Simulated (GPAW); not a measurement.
# LaBi (Fm-3m) in GPAW: single point with r2SCAN

Aim: the single point of LaBi with r2SCAN.

All numbers are computed with GPAW 26.7.0; they aren't measurements. Logs are shortened: lines on timing, memory, paths and dates and some standing lists are left out, and cuts for length are marked. The log counts tension as positive stress, the text compression.

## (1) The crystal as given

Symmetry: Fm-3m, No. 225, cubic system. Conventional cell: a = 6.565 Å, b = 6.565 Å, c = 6.565 Å, α = 90.00°, β = 90.00°, γ = 90.00°. Bi (site symmetry m-3m) has 6 La at 3.28 Å as nearest neighbours. La (site symmetry m-3m) is surrounded by 6 Bi at 3.28 Å.

## (2) Single point, r2SCAN

run.py

```python
from ase.dft.bandgap import bandgap
from ase.io import write
from ase.spacegroup import crystal
from ase.units import GPa
from gpaw import GPAW, PW

# Bi 4b
# La 4a
atoms = crystal(['Bi', 'La'],
                basis=[[0.5, 0.0, 0.0],
                       [0.0, 0.0, 0.0]],
                spacegroup=225, setting=1,  # Fm-3m
                cellpar=[6.565, 6.565, 6.565, 90.0, 90.0, 90.0],
                primitive_cell=True)

calc = GPAW(mode=PW(550),
            xc='MGGA_X_R2SCAN+MGGA_C_R2SCAN',
            kpts={'size': (6, 6, 6), 'gamma': True},
            occupations={'name': 'fermi-dirac', 'width': 0.05},
            nbands=27,
            maxiter=120,
            txt='gpaw.txt')
atoms.calc = calc
energy = atoms.get_potential_energy()
forces = atoms.get_forces()
stress = atoms.get_stress()
calc.write('gs.gpw')
write('result.traj', atoms)
print(f'Energy: {energy:.6f} eV')
print('Forces (eV/A):')
print(forces.round(4))
print('Stress (GPa):', (stress / GPa).round(3))
print('Fermi level:', round(calc.get_fermi_level(), 4), 'eV')
print(f'Gap: {bandgap(calc)[0]:.4f} eV, direct: {bandgap(calc, direct=True)[0]:.4f} eV')
```

Potentials or basis: GPAW PAW data sets (gpaw-data 1.2.1), pw.

Run with:

```bash
> OMP_NUM_THREADS=1 python run.py
```

gpaw.txt:

```text
__  _  _
 | _ |_)|_||  |
 |__||  | ||/\| - 26.7.0

Input parameters:
  mode=PW(ecut=550.0),
  kpts=MonkhorstPack(size=(6, 6, 6), gamma=True),
  maxiter=120,
  nbands=27,
  occupations=Occupations(name='fermi-dirac', width=0.05),
  xc=XC(name='MGGA_X_R2SCAN+MGGA_C_R2SCAN')

Diagonalizing LCAO Hamiltonian
Converting LCAO to pw mode

                 Bi

       La

Atoms  # Å, Bohr magnetons
|   | symbol |        x |        y |        z |    initial magnetic moments |
|---|--------|----------|----------|----------|-----------------------------|
| 0 |     Bi | 3.282500 | 3.282500 | 3.282500 | ( 0.0000,  0.0000,  0.0000) |
| 1 |     La | 0.000000 | 0.000000 | 0.000000 | ( 0.0000,  0.0000,  0.0000) |

Unit cell  # Å
| periodic |        x |        y |        z |  lengths |    angles |
|----------|----------|----------|----------|----------|-----------|
|      yes | 0.000000 | 3.282500 | 3.282500 | 4.642156 | 60.000000 |
|      yes | 3.282500 | 0.000000 | 3.282500 | 4.642156 | 60.000000 |
|      yes | 3.282500 | 3.282500 | 0.000000 | 4.642156 | 60.000000 |

Number of symmetries: 48
Symmetry operations  # r_c * U_cc + t_c -> r_c
|    | kind |            matrix            |
|----|------|------------------------------|
|  0 |  σ   |  1, 0, 0,  1, 0,-1,  1,-1, 0 |
|  1 |  C2  |  1, 0, 0,  1,-1, 0,  1, 0,-1 |
|  2 |  E   |  1, 0, 0,  0, 1, 0,  0, 0, 1 |
|  3 |  σ   |  1, 0, 0,  0, 0, 1,  0, 1, 0 |
|  4 |  C4  |  1, 0,-1,  1, 0, 0,  1,-1, 0 |
|  5 |  S6  |  1, 0,-1,  1,-1, 0,  1, 0, 0 |
|  6 |  σ   |  1, 0,-1,  0, 1,-1,  0, 0,-1 |
|  7 |  C3  |  1, 0,-1,  0, 0,-1,  0, 1,-1 |
|  8 |  S6  |  1,-1, 0,  1, 0, 0,  1, 0,-1 |
|  9 |  C4  |  1,-1, 0,  1, 0,-1,  1, 0, 0 |
| 10 |  C3  |  1,-1, 0,  0,-1, 1,  0,-1, 0 |
| 11 |  σ   |  1,-1, 0,  0,-1, 0,  0,-1, 1 |
| 12 |  σ   |  0, 1, 0,  1, 0, 0,  0, 0, 1 |
| 13 |  C4  |  0, 1, 0,  0, 1,-1, -1, 1, 0 |
| 14 |  C3  |  0, 1, 0,  0, 0, 1,  1, 0, 0 |
| 15 |  S6  |  0, 1, 0, -1, 1, 0,  0, 1,-1 |
| 16 |  C2  |  0, 1,-1,  1, 0,-1,  0, 0,-1 |
| 17 |  σ   |  0, 1,-1,  0, 1, 0, -1, 1, 0 |
| 18 |  S4  |  0, 1,-1,  0, 0,-1,  1, 0,-1 |
| 19 |  C4  |  0, 1,-1, -1, 1, 0,  0, 1, 0 |
| 20 |  C3  |  0, 0, 1,  1, 0, 0,  0, 1, 0 |
| 21 |  σ   |  0, 0, 1,  0, 1, 0,  1, 0, 0 |
| 22 |  S6  |  0, 0, 1,  0,-1, 1, -1, 0, 1 |
| 23 |  C4  |  0, 0, 1, -1, 0, 1,  0,-1, 1 |
| 24 |  S4  |  0, 0,-1,  1, 0,-1,  0, 1,-1 |
| 25 |  C3  |  0, 0,-1,  0, 1,-1,  1, 0,-1 |
| 26 |  C2  |  0, 0,-1,  0,-1, 0, -1, 0, 0 |
| 27 |  S6  |  0, 0,-1, -1, 0, 0,  0,-1, 0 |
| 28 |  S4  |  0,-1, 1,  1,-1, 0,  0,-1, 0 |
| 29 |  C4  |  0,-1, 1,  0, 0, 1, -1, 0, 1 |
| 30 |  C2  |  0,-1, 1,  0,-1, 0,  1,-1, 0 |
| 31 |  σ   |  0,-1, 1, -1, 0, 1,  0, 0, 1 |
| 32 |  C3  |  0,-1, 0,  1,-1, 0,  0,-1, 1 |
| 33 |  S6  |  0,-1, 0,  0, 0,-1, -1, 0, 0 |
| 34 |  S4  |  0,-1, 0,  0,-1, 1,  1,-1, 0 |
| 35 |  C2  |  0,-1, 0, -1, 0, 0,  0, 0,-1 |
| 36 |  C2  | -1, 1, 0,  0, 1, 0,  0, 1,-1 |
| 37 |  S6  | -1, 1, 0,  0, 1,-1,  0, 1, 0 |
| 38 |  S4  | -1, 1, 0, -1, 0, 1, -1, 0, 0 |
| 39 |  C3  | -1, 1, 0, -1, 0, 0, -1, 0, 1 |
| 40 |  S6  | -1, 0, 1,  0, 0, 1,  0,-1, 1 |
| 41 |  C2  | -1, 0, 1,  0,-1, 1,  0, 0, 1 |
| 42 |  C3  | -1, 0, 1, -1, 1, 0, -1, 0, 0 |
| 43 |  S4  | -1, 0, 1, -1, 0, 0, -1, 1, 0 |
| 44 |  C2  | -1, 0, 0,  0, 0,-1,  0,-1, 0 |
| 45 |  i   | -1, 0, 0,  0,-1, 0,  0, 0,-1 |
[... 83 lines left out ...]
      rc: 0.35  # [Å]
      lmax: 2
    cutoffs:
      filter: 1.17  # [Å]
      core: 2.19  # [Å]
    projectors
    | kind |    occ | energy [eV] | rcut [Å] |
    |------|--------|-------------|----------|
    |   5s |  2.000 |     -38.923 |    1.164 |
    |   6s |  2.000 |      -3.679 |    1.164 |
    |   5p |  6.000 |     -22.400 |    1.164 |
    |   6p |  0.000 |      -1.352 |    1.164 |
    |   5d |  1.000 |      -3.090 |    1.164 |
    |   4f |  0.000 |      -4.340 |    1.164 |
    |    d |        |      24.122 |    1.164 |
    |    f |        |      22.872 |    1.164 |

    Using partial waves for La as LCAO basis

Reference energy: -815961.505674  # eV

eigensolver:
  PPCG
  Converge bands: occupied
  niter=2

density mixing:
  MSR1-Mixer
  Pratt-step length: 0.05
  Maximum mixing coefficient: 0.75
  Old densities: 10
  SVD Regularization: 0.005
  Good broyden scale: 1.0
  Trust region scale: 1.0
  Backstep threshold: 4.0
  History deletion threshold: 6.0
  Fourier metric: weight=20.0, sigma=0.015

occupation numbers:
  Fermi-Dirac:
    width: 0.0500  # eV

poisson solver:
  ecut: 4400.0  # eV

xc functional:
  name: MGGA_X_R2SCAN+MGGA_C_R2SCAN with 2 nearest neighbor stencil

convergence criteria:
- Maximum [total energy] change in last 3 cyles: 0.0005 eV / valence electron
- Maximum integral of absolute [dens]ity change: 0.0001 electrons / valence electron
- Maximum integral of absolute [eigenst]ate change: 4e-08 eV^2 / valence electron
maximum number of iterations: 120

SCF iterations
|iter     | |      energy | eigst |  dens |
|---------|-|-------------|-------|-------|
|iter:   1| |  -50.100237 | -0.43 |       |
|iter:   2| |  -43.860371 | -1.93 | -1.34 |
|iter:   3| |-452041.385067 | +4.32 | -1.29 |
|iter:   4| |   12.992376 | +1.73 | +1.54 |
|iter:   5| |  -43.075549 | +1.59 | -0.49 |
|iter:   6| |  -43.877559 | -0.49 | -1.54 |
|iter:   7| |  -43.829508 | -2.08 | -1.54 |
|iter:   8| |  -43.831012 | -2.49 | -1.83 |
|iter:   9| |  -43.832334c| -3.63 | -2.09 |
|iter:  10| |  -43.827332c| -3.54 | -2.30 |
|iter:  11| |  -43.826725c| -4.64 | -2.70 |
|iter:  12| |  -43.825938c| -4.44 | -2.82 |
|iter:  13| |  -43.825889c| -5.39 | -3.38 |
|iter:  14| |  -43.825916c| -5.92 | -3.64 |
|iter:  15| |  -43.825930c| -5.86 | -4.24c|
|iter:  16| |  -43.825930c| -7.73c| -4.72c|

Converged in 16 steps
Energy contributions relative to reference atoms: (reference = -815961.505674)

Energy contributions:
  Kinetic:          13.407000
  Coulomb:          -9.550302
  Zero:             -2.346534
  External:          0.000000
  Xc:              -45.335437
  Entropy:          -0.001316
  Spinorbit:         0.000000
  ----------------------------
  Free energy:     -43.826588
  Extrapolated:    -43.825930

dipole moment: (-41.936552, -41.936552, -41.936552)  # |e|*Ang

Fermi level: 7.831
Eigenvalues  # (at kpt = [0.000, 0.000, 0.000])
| band index |      eig [eV] | occ [0-2] |
|------------|---------------|-----------|
|          0 |       -26.086 |     2.000 |
|        ... |               |           |
|          2 |       -14.700 |     2.000 |
|          3 |       -14.655 |     2.000 |
|          4 |       -14.655 |     2.000 |
|          5 |       -14.655 |     2.000 |
|          6 |        -9.299 |     2.000 |
|          7 |        -9.299 |     2.000 |
[... 8 lines left out ...]
|         16 |         9.937 |     0.000 |
|         17 |         9.937 |     0.000 |
|        ... |               |           |
|         26 |        14.959 |     0.000 |

No gap
No difference between direct/indirect transitions

Forces  # eV/Ang
|        x |        y |        z |
|----------|----------|----------|
| -0.00000 | -0.00000 | -0.00000 |  # Bi   0
| -0.00000 | -0.00000 | -0.00000 |  # La   1

Stress tensor  # eV/Ang^3
|         x |         y |         z |
|-----------|-----------|-----------|
| -0.015941 |  0.000000 |  0.000000 |
|  0.000000 | -0.015941 |  0.000000 |
|  0.000000 |  0.000000 | -0.015941 |

# Writing to gs.gpw (mode='')
```

Run time: 45 s. Hardware: 1 thread of AMD EPYC 9R45 (Zen 5), shared host; peak memory 1.1 GiB.

These settings aren't checked as converged: the numbers below hold their error.

What came out:

```yaml
Free_energy: -43.8266 eV
Pressure: 2.6 GPa
Band_gap_on_the_k_mesh: none (metal or under the smearing width)
```

Caveat: the cutoff is short for stress and forces, so pressures can be off by a GPa or more; one-centre terms of the f shell are cut off; the PAW data sets were made with another functional, which shifts forces and pressure a little; spin-orbit coupling is left out, which moves the levels of the heavy elements.
